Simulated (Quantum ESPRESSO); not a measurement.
## SnS2 (Berndtite-2T) in Quantum ESPRESSO: convergence with SCF threshold

SnS2 (Berndtite-2T):

```xyz
3
Lattice="3.6390 0.0000 0.0000 -1.8195 3.1515 0.0000 0.0000 0.0000 5.8680" Properties=species:S:1:pos:R:3 pbc="T T T"
Sn    0.0000    0.0000    0.0000
S     1.8195    1.0505    4.4010
S     0.0000    2.1010    1.4670
```

* Program: Quantum ESPRESSO 7.5
* Task: single point
* Functional: PBE
* Potentials or basis: PseudoDojo 0.4 FR PBE standard
* Cutoff: 980 eV
* Density cutoff: 3918 eV
* k mesh: 4 × 4 × 3
* Occupations: fermi-dirac, width 0.05 eV
* Spin: spin-orbit coupling, no magnetisation

These are the settings of the first run; the series varies SCF threshold, with any setting tied to it.

Hardware: 1 thread of Arm Neoverse V1 (shared host).

**Question.** The values tried are 0.001 Ry, 0.0001 Ry, 1e-05 Ry, 1e-06 Ry, 1e-07 Ry, 1e-08 Ry, 1e-10 Ry, 1e-12 Ry, loosest first. From which on does the largest force stay within 0.005 eV/Å of the tightest run that finished?

**Answer.** From 1e-06 Ry on.

```
SCF threshold  energy less the tightest run, at zero smearing (meV/atom)  pressure (GPa)  largest force (eV/Å)  SCF cycles  CPU time (s)  peak memory (GiB)
     0.001 Ry                                                       0.11            5.38                 0.283           4            34               0.17
    0.0001 Ry                                                       0.03            4.77                 0.244           5            40               0.17
     1e-05 Ry                                                       0.03            4.77                 0.244           5            40               0.17
     1e-06 Ry                                                       0.00            4.85                 0.233           6            45               0.18
     1e-07 Ry                                                       0.00            4.89                 0.234           8            57               0.19
     1e-08 Ry                                                       0.00            4.91                 0.234           9            62               0.19
     1e-10 Ry                                                       0.00            4.91                 0.234          10            69                0.2
     1e-12 Ry                                                       0.00            4.91                 0.234          13            84                0.2
```

Against the tightest run, the energy stays within 1 meV/atom from 0.001 Ry on; the pressure stays within 0.1 GPa from 1e-06 Ry on. The tightest run that finished is the yardstick and may itself not be fully converged.

Caveat, for the tightest run too: the k mesh is coarse (spacing up to 0.50 Å⁻¹), so the values aren't converged; this functional lacks dispersion, which binds the layers, so the pressure and a relaxed spacing across them are unreliable.
